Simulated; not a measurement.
Which way does NaCl + KF ⇌ NaF + KCl run?

Plane-wave DFT with scalar-relativistic PAW potentials, cutoff 420 eV, Γ-centred meshes chosen by cell and gap, Gaussian smearing with energies taken to zero width. Every cell was relaxed (cell and atoms) in a run of its own, within the symmetry of its start. Functional: PBE+D3(BJ).

Total energies hold large constants for each element; a whole number of eV per atom of each element is taken off below, which cancels in a balanced reaction.

```tsv
compound	lowest structure computed	structures tried	V (Å³/atom)	gap on mesh (eV)	E (eV per formula unit, common shift removed)
NaCl	Fm-3m	1	21.67	5.24	-4.9850
KF	Fm-3m	1	19.11	6.17	-5.1126
NaF	Fm-3m	1	12.40	6.33	-5.7715
KCl	Fm-3m	1	30.73	5.24	-4.6088
```

Task: Work out the reaction energy at 0 K.

Result: ΔE = E(NaF) + E(KCl) − E(NaCl) − E(KF) = -0.283 eV, or -27 kJ per mole of reaction (-71 meV/atom). The right side is lower: Na takes F and K takes Cl. The smaller cation ends with the smaller anion, the pairing that gives the greater sum of ionic lattice energies, which go as 1/(r₊ + r₋). All four are computed as solids; where they are solids at ordinary conditions entropy changes little. A lower structure that wasn't tried would shift the value, and mixed crystals may lie lower than either side.

Run times: 4 timed runs behind this (PBE+D3(BJ) cell relaxation; inputs of 2 atoms) needed 1.3 to 5 s of wall time each, on 1 to 4 threads of Arm Neoverse V1 (where recorded). Launch command of the longest: `dft run input.yaml --threads 1 --pin off --max-ram 2560MiB --backend cpu --events-out ev --progress --plain --runs-dir out`. Some hosts were shared, and the program was a development build.
